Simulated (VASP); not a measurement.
# RbCl (Pm-3m) in VASP: notebook

One crystal, RbCl, is run at these levels: r2SCAN, PBEsol; tasks: electric field gradients.

Everything below comes from runs of VASP 6.6.1. Logs are shortened: lines on timing, memory, paths and dates and some standing lists are left out, and cuts for length are marked.

## (1) The structure

The structure is cubic, space group Pm-3m (No. 221). The conventional cell has a = 3.936 Å, b = 3.936 Å, c = 3.936 Å, α = 90.00°, β = 90.00°, γ = 90.00°. Around Rb (site symmetry m-3m) lie 8 Cl at 3.41 Å. Cl (site symmetry m-3m) is surrounded by 8 Rb at 3.41 Å.

Measurements of this composition are mostly on another form, of space group No. 225.

## (2) Electric field gradients, r2SCAN

The input, POSCAR:

```
RbCl
1.0
    3.9359705100      0.0000000000      0.0000000000
    0.0000000000      3.9359705100      0.0000000000
    0.0000000000      0.0000000000      3.9359705100
Rb Cl
1 1
Direct
    0.0000000000      0.0000000000      0.0000000000
    0.5000000000      0.5000000000      0.5000000000
```

The input, INCAR.step1:

```
SYSTEM = RbCl
PREC = Accurate ; ENCUT = 520
ISMEAR = -1 ; SIGMA = 0.03
LREAL = .FALSE. ; LASPH = .TRUE.
NELM = 100 ; NBANDS = 15
GGA = PE ; ALGO = Normal
EDIFF = 1E-4 ; LWAVE = .TRUE.
LCHARG = .FALSE.
```

The input, INCAR.step2:

```
SYSTEM = RbCl
PREC = Accurate ; ENCUT = 520
EDIFF = 1E-8 ; ISMEAR = -1
SIGMA = 0.03 ; LREAL = .FALSE.
LASPH = .TRUE. ; NELM = 100
ALGO = Normal ; ISIF = 2
LWAVE = .FALSE. ; LCHARG = .FALSE.
METAGGA = R2SCAN ; LMIXTAU = .TRUE.
LEFG = .TRUE. ; NBANDS = 15
ISTART = 1
```

The input, KPOINTS:

```
Automatic mesh
0
G
  6 6 6
  0 0 0
```

Potentials or basis: VASP PAW PBE potentials, release 64 (Rb_sv, Cl).

Run with:

```bash
$ cat potpaw_PBE.64/Rb_sv/POTCAR potpaw_PBE.64/Cl/POTCAR > POTCAR
$ cp INCAR.step1 INCAR
$ mpirun -np 1 vasp_std > vasp.out
$ cp INCAR.step2 INCAR
$ mpirun -np 1 vasp_std > vasp.out
```

OUTCAR:

```text
SYSTEM = RbCl
   PREC = Accurate
   ENCUT = 520
   EDIFF = 1E-8
   ISMEAR = -1
   LREAL = .FALSE.
   LASPH = .TRUE.
   NELM = 100
   ISIF = 2
   METAGGA = R2SCAN
   ISTART = 1

 ion  position               nearest neighbor table
   1  0.000  0.000  0.000-   2 3.41   2 3.41   2 3.41   2 3.41   2 3.41   2 3.41   2 3.41   2 3.41

   2  0.500  0.500  0.500-   1 3.41   1 3.41   1 3.41   1 3.41   1 3.41   1 3.41   1 3.41   1 3.41

  LATTYP: Found a simple cubic cell.
 ALAT       =     3.9359705100

  Lattice vectors:

 A1 = (   3.9359705100,   0.0000000000,   0.0000000000)
 A2 = (   0.0000000000,   3.9359705100,   0.0000000000)
 A3 = (   0.0000000000,   0.0000000000,   3.9359705100)

Analysis of symmetry for initial positions (statically):
=====================================================================
 Subroutine PRICEL returns:
 Original cell was already a primitive cell.

 Routine SETGRP: Setting up the symmetry group for a
 simple cubic supercell.

 Subroutine GETGRP returns: Found 48 space group operations
 (whereof 48 operations were pure point group operations)
 out of a pool of 48 trial point group operations.

The static configuration has the point symmetry O_h .

Analysis of symmetry for dynamics (positions and initial velocities):
=====================================================================
 Subroutine PRICEL returns:
 Original cell was already a primitive cell.

 Routine SETGRP: Setting up the symmetry group for a
 simple cubic supercell.

 Subroutine GETGRP returns: Found 48 space group operations
 (whereof 48 operations were pure point group operations)
 out of a pool of 48 trial point group operations.

The dynamic configuration has the point symmetry O_h .

 Subroutine INISYM returns: Found 48 space group operations
 (whereof 48 operations are pure point group operations),
 and found     1 'primitive' translations

----------------------------------------------------------------------------------------

                                     Primitive cell

  volume of cell :      60.9755

  direct lattice vectors                    reciprocal lattice vectors
     3.935970510  0.000000000  0.000000000     0.254066944  0.000000000  0.000000000
     0.000000000  3.935970510  0.000000000     0.000000000  0.254066944  0.000000000
     0.000000000  0.000000000  3.935970510     0.000000000  0.000000000  0.254066944

  length of vectors
     3.935970510  3.935970510  3.935970510     0.254066944  0.254066944  0.254066944

  position of ions in fractional coordinates (direct lattice)
     0.000000000  0.000000000  0.000000000
     0.500000000  0.500000000  0.500000000

  ion indices of the primitive-cell ions
   primitive index   ion index
                 1           1
                 2           2

----------------------------------------------------------------------------------------

 KPOINTS: Automatic mesh

Automatic generation of k-mesh.
 Grid dimensions read from file:
 generate k-points for:    6    6    6

 Generating k-lattice:

  Cartesian coordinates                     Fractional coordinates (reciprocal lattice)
     0.042344491  0.000000000  0.000000000     0.166666667  0.000000000  0.000000000
     0.000000000  0.042344491  0.000000000     0.000000000  0.166666667  0.000000000
     0.000000000  0.000000000  0.042344491     0.000000000  0.000000000  0.166666667

  Length of vectors
     0.042344491  0.042344491  0.042344491

  Shift w.r.t. Gamma in fractional coordinates (k-lattice)
     0.000000000  0.000000000  0.000000000

 Subroutine IBZKPT returns following result:
 ===========================================
[... 30 lines left out ...]
   ions per type =               1   1
   NGX,Y,Z   is equivalent  to a cutoff of  12.67, 12.67, 12.67 a.u.
   NGXF,Y,Z  is equivalent  to a cutoff of  25.34, 25.34, 25.34 a.u.
 SYSTEM =  RbCl
   PREC   = accura    normal or accurate (medium, high low for compatibility)
   ISTART =      1    job   : 0-new  1-cont  2-samecut
   ICHARG =      0    charge: 1-file 2-atom 10-const
   ISPIN  =      1    spin polarized calculation?
   LNONCOLLINEAR =      F non collinear calculations
   LSORBIT =      F    spin-orbit coupling
   LASPH  =      T    aspherical Exc in radial PAW
   ENCUT  =  520.0 eV  38.22 Ry    6.18 a.u.   7.32  7.32  7.32*2*pi/ulx,y,z
   NELM   =    100;   NELMIN=  2; NELMDL=  0     # of ELM steps
   EDIFF  = 0.1E-07   stopping-criterion for ELM
   LREAL  =      F    real-space projection
   EDIFFG = 0.1E-06   stopping-criterion for IOM
   NSW    =      0    number of steps for IOM
   IBRION =     -1    ionic relax: 0-MD 1-quasi-New 2-CG
   NFREE  =      0    steps in history (QN), initial steepest desc. (CG)
   ISIF   =      2    stress and relaxation
   ISYM   =      2    0-nonsym 1-usesym 2-fastsym
   POTIM  = 0.5000    time-step for ionic-motion
   TEBEG  =    0.0;   TEEND  =   0.0 temperature during run
   PSTRESS=    0.0 pullay stress
   NELECT =      16.0000    total number of electrons
   NUPDOWN=      -1.0000    fix difference up-down
   EMIN   =  10.00;   EMAX   =-10.00  energy-range for DOS
   EFERMI =   0.00;   METHOD = LEGACY
   ISMEAR =    -1;   SIGMA  =   0.03  broadening in eV -4-tet -1-fermi 0-gaus
   EFERMI_NEDOS =   21; number of points for ismear=-14 and -15
   IALGO  =     38    algorithm
   IMIX   =      4    mixing-type and parameters
     AMIX     =   0.40;   BMIX     =  1.00
     AMIX_MAG =   1.60;   BMIX_MAG =  1.00
  volume/ion in A,a.u.               =      30.49       205.74
  Fermi-wavevector in a.u.,A,eV,Ry     =   1.048085  1.980593 14.945745  1.098481
  Thomas-Fermi vector in A             =   2.182992
   LORBIT       =      0    0 simple, 1 ext, 2 COOP (PROOUT), +10 PAW based schemes
   METAGGA = R2SCAN    functional components
   LHFCALC =     F    Hartree Fock is set to
   AEXX    =    0.0000 exact exchange contribution
   IVDW    =     0    specifies the selected vdW correction
   LEPSILON=     F    determine dielectric tensor
   LRPA    =     F    only Hartree local field effects (RPA)
 non-spin polarized calculation
  energy-cutoff  :      520.00
  volume of cell :       60.98
 maximum number of plane-waves:      1662
 NGX is ok and might be reduce to    30
   NGX = 15   NGY = 15   NGZ = 15

 number of electron      15.9999996 magnetization

 Free energy of the ion-electron system (eV)
  ---------------------------------------------------
  ext. energy  EPLUGINS =         0.00000000
  ---------------------------------------------------
  free energy    TOTEN  =       -24.34312465 eV

  energy without entropy =      -24.34312465  energy(sigma->0) =      -24.34312465

 E-fermi :  -0.5370     XC(G=0):  -8.5935

 val. band max:       -1.1458141262   @ k =   0.5000   0.5000   0.0000
 cond. band min:       4.6059821251   @ k =   0.0000   0.0000   0.0000
 fundamental gap:      5.7517962513
 Fermi energy:        -0.5370074321

 k-point     1 :       0.0000    0.0000    0.0000
  band No.  band energies     occupation
      1     -26.4511      2.00000
      2     -14.0922      2.00000
      3      -9.8226      2.00000
      4      -9.8226      2.00000
      5      -9.8226      2.00000
      6      -1.2386      2.00000
      7      -1.2386      2.00000
      8      -1.2386      2.00000
      9       4.6060      0.00000
     10       5.6524      0.00000
     11       5.6524      0.00000
     12      10.6598      0.00000
     13      10.6598      0.00000
     14      10.6598      0.00000
[... 329 lines left out ...]
      2     -13.7767      2.00000
      3     -10.1439      2.00000
      4     -10.1439      2.00000
      5     -10.1439      2.00000
      6      -2.3694      2.00000
      7      -2.3694      2.00000
      8      -2.3694      2.00000
      9       9.2557      0.00000
     10       9.2557      0.00000
     11       9.2557      0.00000
     12       9.4119      0.00000
     13       9.4119      0.00000
     14       9.4119      0.00000
     15      13.0605      0.00000

------------------------ aborting loop because EDIFF is reached ----------------------------------------

  FORCE on cell =-STRESS in cart. coord.  units (eV):
  Direction    XX          YY          ZZ          XY          YZ          ZX
  --------------------------------------------------------------------------------------
  -------------------------------------------------------------------------------------
  Total       -0.0200083     -0.0200083     -0.0200083      0.0000000      0.0000000     -0.0000000
  in kB       -0.5257334     -0.5257334     -0.5257334      0.0000000      0.0000000     -0.0000000
  external PRESSURE =      -0.5257334 kB  Pullay stress =       0.0000000 kB

 VOLUME and BASIS-vectors are now :
 -----------------------------------------------------------------------------
  energy-cutoff  :      520.00
  volume of cell :       60.98
      direct lattice vectors                 reciprocal lattice vectors
     3.935970510  0.000000000  0.000000000     0.254066944  0.000000000  0.000000000
     0.000000000  3.935970510  0.000000000     0.000000000  0.254066944  0.000000000
     0.000000000  0.000000000  3.935970510     0.000000000  0.000000000  0.254066944

 POSITION                                       TOTAL-FORCE (eV/Angst)
 -----------------------------------------------------------------------------------
      0.00000      0.00000      0.00000         0.000000      0.000000      0.000000
      1.96799      1.96799      1.96799         0.000000      0.000000      0.000000
 -----------------------------------------------------------------------------------
    total drift:                                0.000000      0.000000     -0.000000

  FREE ENERGIE OF THE ION-ELECTRON SYSTEM (eV)
  ---------------------------------------------------
  free  energy   TOTEN  =       -24.3431246452 eV

  energy  without entropy=      -24.3431246452  energy(sigma->0) =      -24.34312465

 Electric field gradients (V/A^2)
---------------------------------------------------------------------
 ion       V_xx      V_yy      V_zz      V_xy      V_xz      V_yz
---------------------------------------------------------------------
   1       0.000    -0.000    -0.000    -0.000    -0.000     0.000
   2       0.000    -0.000     0.000    -0.000     0.000    -0.000
---------------------------------------------------------------------

 Electric field gradients after diagonalization (V/A^2)
 (convention: |V_zz| > |V_xx| > |V_yy|)
----------------------------------------------------------------------
 ion       V_xx      V_yy      V_zz     asymmetry (V_yy - V_xx)/ V_zz
----------------------------------------------------------------------
   1      -0.000     0.000    -0.000      -0.635
   2       0.000    -0.000     0.000      -1.076
----------------------------------------------------------------------

           NMR quadrupolar parameters

 Cq : quadrupolar parameter    Cq=e*Q*V_zz/h
 eta: asymmetry parameters     (V_yy - V_xx)/ V_zz
 Q  : nuclear electric quadrupole moment in mb (millibarn)
----------------------------------------------------------------------
 ion       Cq(MHz)       eta       Q (mb)
----------------------------------------------------------------------
   1      -0.000      -0.635       1.000
   2       0.000      -1.076       1.000
----------------------------------------------------------------------
```

It took 43 s on 1 thread of Intel Xeon 6975P-C (Granite Rapids), shared host; peak memory 0.17 GiB.

What came out:

```
Free energy            : -24.3431 eV
Pressure               : -0.1 GPa
Band gap on the k mesh : 5.75 eV, indirect (least direct gap 5.84 eV)
```

Electric field gradients, principal values (V/Å²):
| atom | Vxx | Vyy | Vzz |
| --- | --- | --- | --- |
| 1 Rb | 0.000 | 0.000 | 0.000 |
| 2 Cl | 0.000 | 0.000 | 0.000 |

Caveat: the PAW data sets were made with another functional, which shifts forces and pressure a little.

(Part 1 of 2 ends here.)
